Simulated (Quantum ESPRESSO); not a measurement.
# MnIr (R-3m) in Quantum ESPRESSO: a series of runs

One crystal, MnIr, is run at these levels: LDA, PBEsol; tasks: single point, equation of state, band structure.

All numbers are computed with Quantum ESPRESSO 7.5; they aren't measurements. Logs are shortened: lines on timing, memory, paths and dates and some standing lists are left out, and cuts for length are marked.

## (1) The crystal as given

Symmetry: R-3m, No. 166, trigonal system. The conventional cell has a = 2.649 Å, b = 2.649 Å, c = 12.720 Å, α = 90.00°, β = 90.00°, γ = 120.00°. Ir (site symmetry -3m) has 6 Mn at 2.61 Å and 6 Ir at 2.65 Å as nearest neighbours. Mn (site symmetry -3m) is surrounded by 6 Ir at 2.61 Å and 6 Mn at 2.65 Å.

The cell comes from a database or a generator and needn't be the stable form of this composition.

## (2) Single point, LDA, collinear spin, ferromagnetic start, 12.11 Å³/atom

The moment here breaks from that of the other volumes: this run ended in another magnetic state.

Contents of pw.in:

```
&CONTROL
  calculation = 'scf'
  prefix = 'pwscf'
  outdir = './tmp'
  pseudo_dir = './pseudo'
  tprnfor = .true.
  tstress = .true.
  disk_io = 'nowf'
/
&SYSTEM
  ibrav = 0
  nat = 2
  ntyp = 2
  ecutwfc = 45
  ecutrho = 360
  nbnd = 25
  occupations = 'smearing'
  smearing = 'fd'
  degauss = 0.00367493
  nspin = 2
  starting_magnetization(1) = 0.04
  starting_magnetization(2) = 0.2667
/
&ELECTRONS
  conv_thr = 4d-10
  electron_maxstep = 120
  mixing_beta = 0.3
/
ATOMIC_SPECIES
Ir   192.2170 ir_lda_v1.2.uspp.F.UPF
Mn    54.9380 mn_lda_v1.5.uspp.F.UPF
CELL_PARAMETERS angstrom
   1.2975565367    0.7491446157    4.1533093494
  -1.2975565367    0.7491446157    4.1533093494
   0.0000000000   -1.4982892315    4.1533093494
ATOMIC_POSITIONS crystal
Ir     0.0000000000    0.0000000000    0.0000000000
Mn     0.5000000000    0.5000000000    0.5000000000
K_POINTS automatic
12 12 12 0 0 0
```

Potentials or basis: GBRV 1.5 LDA.

Started as:

```
OMP_NUM_THREADS=1 mpirun -n 2 pw.x -nk 2 -in pw.in > pw.out
```

pw.out:

```text
This program is part of the open-source Quantum ESPRESSO suite
     for quantum simulation of materials; please cite
         "P. Giannozzi et al., J. Phys.:Condens. Matter 21 395502 (2009);
         "P. Giannozzi et al., J. Phys.:Condens. Matter 29 465901 (2017);
         "P. Giannozzi et al., J. Chem. Phys. 152 154105 (2020);
     in publications or presentations arising from this work. More details at

     Message from routine setup:
     using ibrav=0 with symmetry is DISCOURAGED, use correct ibrav instead

     K-points division:     npool     =       2
     Subspace diagonalization in iterative solution of the eigenvalue problem:
     a serial algorithm will be used

     G-vector sticks info
     --------------------
     sticks:   dense  smooth     PW     G-vecs:    dense   smooth      PW
     Sum        1123     557    203                18869     6675    1467

     Using Slab Decomposition

     bravais-lattice index     =            0
     lattice parameter (alat)  =       8.3437  a.u.
     unit-cell volume          =     163.4685 (a.u.)^3
     number of atoms/cell      =            2
     number of atomic types    =            2
     number of electrons       =        30.00
     number of Kohn-Sham states=           25
     kinetic-energy cutoff     =      45.0000  Ry
     charge density cutoff     =     360.0000  Ry
     scf convergence threshold =      4.0E-10
     mixing beta               =       0.3000
     number of iterations used =            8  plain     mixing
     Exchange-correlation=  SLA  PZ   NOGX NOGC
                           (   1   1   0   0   0   0   0)

     celldm(1)=   8.343702  celldm(2)=   0.000000  celldm(3)=   0.000000
     celldm(4)=   0.000000  celldm(5)=   0.000000  celldm(6)=   0.000000

     crystal axes: (cart. coord. in units of alat)
               a(1) = (   0.293878   0.169670   0.940664 )
               a(2) = (  -0.293878   0.169670   0.940664 )
               a(3) = (   0.000000  -0.339341   0.940664 )

     reciprocal axes: (cart. coord. in units 2 pi/alat)
               b(1) = (  1.701389  0.982297  0.354360 )
               b(2) = ( -1.701389  0.982297  0.354360 )
               b(3) = (  0.000000 -1.964595  0.354360 )

     PseudoPot. # 1 for Ir read from file:
     ir_lda_v1.2.uspp.F.UPF
     Pseudo is Ultrasoft + core correction, Zval = 15.0
     Generated by new atomic code, or converted to UPF format
     Using radial grid of  983 points,  7 beta functions with:
                l(1) =   0
                l(2) =   0
                l(3) =   1
                l(4) =   1
                l(5) =   1
                l(6) =   2
                l(7) =   2
     Q(r) pseudized with  8 coefficients,  rinner =    1.400   1.400   1.400
                                                       1.400   1.400

     PseudoPot. # 2 for Mn read from file:
     mn_lda_v1.5.uspp.F.UPF
     Pseudo is Ultrasoft + core correction, Zval = 15.0
     Generated by new atomic code, or converted to UPF format
     Using radial grid of  859 points,  6 beta functions with:
                l(1) =   0
                l(2) =   0
                l(3) =   1
                l(4) =   1
                l(5) =   2
                l(6) =   2
     Q(r) pseudized with  8 coefficients,  rinner =    0.950   0.950   0.950
                                                       0.950   0.950

     atomic species   valence    mass     pseudopotential
     Ir               15.00   192.21700     Ir( 1.00)
     Mn               15.00    54.93800     Mn( 1.00)

     Starting magnetic structure
     atomic species   magnetization
     Ir              0.040
     Mn              0.267

     12 Sym. Ops., with inversion, found

   Cartesian axes

     site n.     atom                  positions (alat units)
         1        Ir     tau(   1) = (   0.0000000   0.0000000   0.0000000  )
         2        Mn     tau(   2) = (   0.0000000  -0.0000000   1.4109954  )

     number of k points=   189  Fermi-Dirac smearing, width (Ry)=  0.0037

     Number of k-points >= 100: set verbosity='high' to print them.

     Dense  grid:    18869 G-vectors     FFT dimensions: (  54,  54,  54)

     Smooth grid:     6675 G-vectors     FFT dimensions: (  36,  36,  36)

     Check: negative core charge=   -0.000012
     Generating pointlists ...
     new r_m :   0.2392 (alat units)  1.9961 (a.u.) for type    1
     new r_m :   0.2392 (alat units)  1.9961 (a.u.) for type    2

     Initial potential from superposition of free atoms

     starting charge      28.9999, renormalised to      30.0000

     negative rho (up, down):  1.892E-01 1.750E-01
     Starting wfcs are   25 randomized atomic wfcs

     Self-consistent Calculation

     iteration #  1     ecut=    45.00 Ry     beta= 0.30
     Davidson diagonalization with overlap
     ethr =  1.00E-02,  avg # of iterations =  5.3

     negative rho (up, down):  1.694E-01 1.592E-01

     total energy              =    -392.80615985 Ry
     estimated scf accuracy    <       2.11147330 Ry

     total magnetization       =     1.82 Bohr mag/cell
     absolute magnetization    =     2.04 Bohr mag/cell

     iteration #  2     ecut=    45.00 Ry     beta= 0.30
     Davidson diagonalization with overlap
     ethr =  7.04E-03,  avg # of iterations =  1.4

     negative rho (up, down):  1.683E-01 1.594E-01

     total energy              =    -392.77386137 Ry
     estimated scf accuracy    <       1.43858210 Ry

     total magnetization       =     2.05 Bohr mag/cell
     absolute magnetization    =     2.10 Bohr mag/cell

     iteration #  3     ecut=    45.00 Ry     beta= 0.30
     Davidson diagonalization with overlap
     ethr =  4.80E-03,  avg # of iterations =  1.3

     negative rho (up, down):  1.606E-01 1.538E-01

     total energy              =    -392.89414275 Ry
     estimated scf accuracy    <       2.21857596 Ry

     total magnetization       =     1.99 Bohr mag/cell
     absolute magnetization    =     2.13 Bohr mag/cell

     iteration #  4     ecut=    45.00 Ry     beta= 0.30
     Davidson diagonalization with overlap
     ethr =  4.80E-03,  avg # of iterations =  1.3

     negative rho (up, down):  1.548E-01 1.516E-01

     total energy              =    -393.06496876 Ry
     estimated scf accuracy    <       0.06002607 Ry

     total magnetization       =     1.99 Bohr mag/cell
     absolute magnetization    =     2.09 Bohr mag/cell

     iteration #  5     ecut=    45.00 Ry     beta= 0.30
     Davidson diagonalization with overlap
     ethr =  2.00E-04,  avg # of iterations =  4.9

     negative rho (up, down):  1.524E-01 1.511E-01

     total energy              =    -393.07554957 Ry
     estimated scf accuracy    <       0.05174981 Ry

     total magnetization       =     1.68 Bohr mag/cell
     absolute magnetization    =     1.85 Bohr mag/cell

     iteration #  6     ecut=    45.00 Ry     beta= 0.30
     Davidson diagonalization with overlap
     ethr =  1.72E-04,  avg # of iterations =  1.2

     negative rho (up, down):  1.521E-01 1.526E-01

     total energy              =    -393.08187806 Ry
     estimated scf accuracy    <       0.00533486 Ry

     total magnetization       =     1.50 Bohr mag/cell
     absolute magnetization    =     1.67 Bohr mag/cell

     iteration #  7     ecut=    45.00 Ry     beta= 0.30
     Davidson diagonalization with overlap
     ethr =  1.78E-05,  avg # of iterations =  2.5

     negative rho (up, down):  1.511E-01 1.530E-01

     total energy              =    -393.08390466 Ry
     estimated scf accuracy    <       0.23204219 Ry

     total magnetization       =     1.30 Bohr mag/cell
     absolute magnetization    =     1.50 Bohr mag/cell

     iteration #  8     ecut=    45.00 Ry     beta= 0.30
     Davidson diagonalization with overlap
     ethr =  1.78E-05,  avg # of iterations =  1.5

     negative rho (up, down):  1.509E-01 1.533E-01

     total energy              =    -393.08840945 Ry
     estimated scf accuracy    <       0.05346938 Ry

     total magnetization       =     1.11 Bohr mag/cell
     absolute magnetization    =     1.29 Bohr mag/cell

     iteration #  9     ecut=    45.00 Ry     beta= 0.30
     Davidson diagonalization with overlap
     ethr =  1.78E-05,  avg # of iterations =  1.0

     negative rho (up, down):  1.506E-01 1.536E-01

     total energy              =    -393.08213930 Ry
     estimated scf accuracy    <       0.04401656 Ry

     total magnetization       =     0.98 Bohr mag/cell
     absolute magnetization    =     1.16 Bohr mag/cell

     iteration # 10     ecut=    45.00 Ry     beta= 0.30
     Davidson diagonalization with overlap
     ethr =  1.78E-05,  avg # of iterations =  1.5
[... 121 lines left out ...]
     negative rho (up, down):  1.519E-01 1.520E-01

     total energy              =    -393.08911466 Ry
     estimated scf accuracy    <       0.00000085 Ry

     total magnetization       =     0.01 Bohr mag/cell
     absolute magnetization    =     0.02 Bohr mag/cell

     iteration # 21     ecut=    45.00 Ry     beta= 0.30
     Davidson diagonalization with overlap
     ethr =  2.82E-09,  avg # of iterations =  1.0

     negative rho (up, down):  1.519E-01 1.519E-01

     total energy              =    -393.08911490 Ry
     estimated scf accuracy    <       0.00000023 Ry

     total magnetization       =     0.02 Bohr mag/cell
     absolute magnetization    =     0.02 Bohr mag/cell

     iteration # 22     ecut=    45.00 Ry     beta= 0.30
     Davidson diagonalization with overlap
     ethr =  7.58E-10,  avg # of iterations =  1.4

     negative rho (up, down):  1.519E-01 1.519E-01

     total energy              =    -393.08911450 Ry
     estimated scf accuracy    <       0.00000009 Ry

     total magnetization       =     0.01 Bohr mag/cell
     absolute magnetization    =     0.01 Bohr mag/cell

     iteration # 23     ecut=    45.00 Ry     beta= 0.30
     Davidson diagonalization with overlap
     ethr =  2.91E-10,  avg # of iterations =  2.3

     negative rho (up, down):  1.519E-01 1.519E-01

     total energy              =    -393.08911500 Ry
     estimated scf accuracy    <       0.00000005 Ry

     total magnetization       =     0.01 Bohr mag/cell
     absolute magnetization    =     0.01 Bohr mag/cell

     iteration # 24     ecut=    45.00 Ry     beta= 0.30
     Davidson diagonalization with overlap
     ethr =  1.74E-10,  avg # of iterations =  2.4

     negative rho (up, down):  1.519E-01 1.519E-01

     total energy              =    -393.08911542 Ry
     estimated scf accuracy    <       0.00000002 Ry

     total magnetization       =     0.00 Bohr mag/cell
     absolute magnetization    =     0.00 Bohr mag/cell

     iteration # 25     ecut=    45.00 Ry     beta= 0.30
     Davidson diagonalization with overlap
     ethr =  8.31E-11,  avg # of iterations =  2.0

     negative rho (up, down):  1.519E-01 1.519E-01

     total energy              =    -393.08911547 Ry
     estimated scf accuracy    <          8.3E-10 Ry

     total magnetization       =     0.00 Bohr mag/cell
     absolute magnetization    =     0.00 Bohr mag/cell

     iteration # 26     ecut=    45.00 Ry     beta= 0.30
     Davidson diagonalization with overlap
     ethr =  2.75E-12,  avg # of iterations =  2.8

     negative rho (up, down):  1.519E-01 1.519E-01

     Magnetic moment per site  (integrated on atomic sphere of radius R)
     atom   1 (R=0.239)  charge= 12.3960  magn= -0.0000
     atom   2 (R=0.239)  charge= 13.6194  magn=  0.0002

     End of self-consistent calculation

     Number of k-points >= 100: set verbosity='high' to print the bands.

     the Fermi energy is    23.2323 ev

!    total energy              =    -393.08911547 Ry
     estimated scf accuracy    <          2.0E-10 Ry
     smearing contrib. (-TS)   =      -0.00157010 Ry
     internal energy E=F+TS    =    -393.08754538 Ry

     The total energy is F=E-TS. E is the sum of the following terms:
     one-electron contribution =     -83.20420768 Ry
     hartree contribution      =      66.17306783 Ry
     xc contribution           =     -76.58150869 Ry
     ewald contribution        =    -299.47489684 Ry

     total magnetization       =     0.00 Bohr mag/cell
     absolute magnetization    =     0.00 Bohr mag/cell

     convergence has been achieved in  26 iterations

     negative rho (up, down):  1.519E-01 1.519E-01

     Forces acting on atoms (cartesian axes, Ry/au):

     atom    1 type  1   force =     0.00000000    0.00000000    0.00000000
     atom    2 type  2   force =     0.00000000    0.00000000    0.00000000

     Total force =     0.000000     Total SCF correction =     0.000000

     Computing stress (Cartesian axis) and pressure

     negative rho (up, down):  1.519E-01 1.519E-01
          total   stress  (Ry/bohr**3)                   (kbar)     P=       20.78
   0.00021772   0.00000000  -0.00000000           32.03        0.00       -0.00
   0.00000000   0.00021772   0.00000000            0.00       32.03        0.00
  -0.00000000   0.00000000  -0.00001157           -0.00        0.00       -1.70

=------------------------------------------------------------------------------=
   JOB DONE.
=------------------------------------------------------------------------------=
```

Wall time 4.1 min (2 MPI ranks of Arm Neoverse V2, shared host); peak memory 0.38 GiB.

Results:

```yaml
Free_energy: -5348.2499 eV
Pressure: 2.1 GPa
Band_gap_on_the_k_mesh: none (metal or under the smearing width)
Net_moment: 0.00 μB per cell
Absolute_moment: 0.00 μB per cell
Valence_electrons_inside_the_program's_atomic_spheres: Ir 12.40; Mn 13.62
```

Caveat: the starting moments collapsed, and a magnetic state may lie lower.

## (3) Single point, LDA, collinear spin, ferromagnetic start, 12.37 Å³/atom

The moment here breaks from that of the other volumes: this run ended in another magnetic state.

Changes to pw.in since step 2:

```diff
@@ -32,5 +32,5 @@
 CELL_PARAMETERS angstrom
-   1.2975565367    0.7491446157    4.1533093494
-  -1.2975565367    0.7491446157    4.1533093494
-   0.0000000000   -1.4982892315    4.1533093494
+   1.3066945598    0.7544204558    4.1825589705
+  -1.3066945598    0.7544204558    4.1825589705
+   0.0000000000   -1.5088409118    4.1825589705
 ATOMIC_POSITIONS crystal
```

Potentials or basis: GBRV 1.5 LDA.

Started as:

```
OMP_NUM_THREADS=1 mpirun -n 2 pw.x -nk 2 -in pw.in > pw.out
```

Run time: 4.3 min. Hardware: 2 MPI ranks of Arm Neoverse V2, shared host; peak memory 0.38 GiB.

The run converged. Its results:

* Free energy: -5348.2451 eV
* Pressure: -5.5 GPa
* Band gap on the k mesh: none (metal or under the smearing width)
* Net moment: 0.00 μB per cell
* Absolute moment: 0.00 μB per cell
* Valence electrons inside the program's atomic spheres: Ir 12.44; Mn 13.63

Caveat: the starting moments collapsed, and a magnetic state may lie lower.

## (4) Single point, LDA, collinear spin, ferromagnetic start, 12.63 Å³/atom

The moment here breaks from that of the other volumes: this run ended in another magnetic state.

Changes to pw.in since step 3:

```diff
@@ -32,5 +32,5 @@
 CELL_PARAMETERS angstrom
-   1.3066945598    0.7544204558    4.1825589705
-  -1.3066945598    0.7544204558    4.1825589705
-   0.0000000000   -1.5088409118    4.1825589705
+   1.3157065312    0.7596235200    4.2114051163
+  -1.3157065312    0.7596235200    4.2114051163
+   0.0000000000   -1.5192470400    4.2114051163
 ATOMIC_POSITIONS crystal
```

Started as:

```
OMP_NUM_THREADS=1 mpirun -n 2 pw.x -nk 2 -in pw.in > pw.out
```

Wall time 6.1 min (2 MPI ranks of Arm Neoverse V2, shared host); peak memory 0.38 GiB.

The run converged. Its results:

```
Free energy                                           : -5348.2175 eV
Pressure                                              : -12.2 GPa
Band gap on the k mesh                                : none (metal or under the smearing width)
Net moment                                            : 0.00 μB per cell
Absolute moment                                       : 0.00 μB per cell
Valence electrons inside the program's atomic spheres : Ir 12.47; Mn 13.64
```

Caveat: the starting moments collapsed, and a magnetic state may lie lower.

## (5) Single point, LDA, collinear spin, ferromagnetic start, 12.88 Å³/atom

Changes to pw.in since step 4:

```diff
@@ -32,5 +32,5 @@
 CELL_PARAMETERS angstrom
-   1.3157065312    0.7596235200    4.2114051163
-  -1.3157065312    0.7596235200    4.2114051163
-   0.0000000000   -1.5192470400    4.2114051163
+   1.3245967099    0.7647562670    4.2398614195
+  -1.3245967099    0.7647562670    4.2398614195
+   0.0000000000   -1.5295125341    4.2398614195
 ATOMIC_POSITIONS crystal
```

Started as:

```
OMP_NUM_THREADS=1 mpirun -n 2 pw.x -nk 2 -in pw.in > pw.out
```

It took 4.2 min on 2 MPI ranks of Arm Neoverse V2, shared host; peak memory 0.4 GiB.

The run converged. Its results:

| Property | Result |
| --- | --- |
| Free energy | -5348.1700 eV |
| Pressure | -17.2 GPa |
| Band gap on the k mesh | none (metal or under the smearing width) |
| Net moment | 0.56 μB per cell |
| Absolute moment | 0.65 μB per cell |
| Site moments | Ir -0.03; Mn +0.59 μB |
| Valence electrons inside the program's atomic spheres | Ir 12.51; Mn 13.64 |

Caveat: the moment fell far below its start of 4 μB, so a state of higher moment may lie lower in energy.

## (6) Single point, LDA, collinear spin, ferromagnetic start, 13.14 Å³/atom

The moment here breaks from that of the other volumes: this run ended in another magnetic state.

Changes to pw.in since step 5:

```diff
@@ -32,5 +32,5 @@
 CELL_PARAMETERS angstrom
-   1.3245967099    0.7647562670    4.2398614195
-  -1.3245967099    0.7647562670    4.2398614195
-   0.0000000000   -1.5295125341    4.2398614195
+   1.3333691292    0.7698210256    4.2679407903
+  -1.3333691292    0.7698210256    4.2679407903
+   0.0000000000   -1.5396420514    4.2679407903
 ATOMIC_POSITIONS crystal
```

Potentials or basis: GBRV 1.5 LDA.

Started as:

```
OMP_NUM_THREADS=1 mpirun -n 2 pw.x -nk 2 -in pw.in > pw.out
```

Run time: 3.8 min. Hardware: 2 MPI ranks of Arm Neoverse V2, shared host; peak memory 0.4 GiB.

The run converged. Its results:

* Free energy: -5348.1100 eV
* Pressure: -20.8 GPa
* Band gap on the k mesh: none (metal or under the smearing width)
* Net moment: 0.97 μB per cell
* Absolute moment: 1.11 μB per cell
* Site moments: Ir -0.05; Mn +1.01 μB
* Valence electrons inside the program's atomic spheres: Ir 12.55; Mn 13.65

Caveat: the moment fell far below its start of 4 μB, so a state of higher moment may lie lower in energy.

## (7) Single point, LDA, collinear spin, ferromagnetic start, 13.40 Å³/atom

The moment here breaks from that of the other volumes: this run ended in another magnetic state.

Changes to pw.in since step 6:

```diff
@@ -32,5 +32,5 @@
 CELL_PARAMETERS angstrom
-   1.3333691292    0.7698210256    4.2679407903
-  -1.3333691292    0.7698210256    4.2679407903
-   0.0000000000   -1.5396420514    4.2679407903
+   1.3420276129    0.7748200035    4.2956554681
+  -1.3420276129    0.7748200035    4.2956554681
+   0.0000000000   -1.5496400072    4.2956554681
 ATOMIC_POSITIONS crystal
```

Started as:

```
OMP_NUM_THREADS=1 mpirun -n 2 pw.x -nk 2 -in pw.in > pw.out
```

It took 3.8 min on 2 MPI ranks of Arm Neoverse V2, shared host; peak memory 0.4 GiB.

It converged, with:

```
Free energy                                           : -5348.0378 eV
Pressure                                              : -24.6 GPa
Band gap on the k mesh                                : none (metal or under the smearing width)
Net moment                                            : 1.15 μB per cell
Absolute moment                                       : 1.31 μB per cell
Site moments                                          : Ir -0.06; Mn +1.19 μB
Valence electrons inside the program's atomic spheres : Ir 12.59; Mn 13.66
```

Caveat: the moment fell far below its start of 4 μB, so a state of higher moment may lie lower in energy.

[end of part 1 of 2]
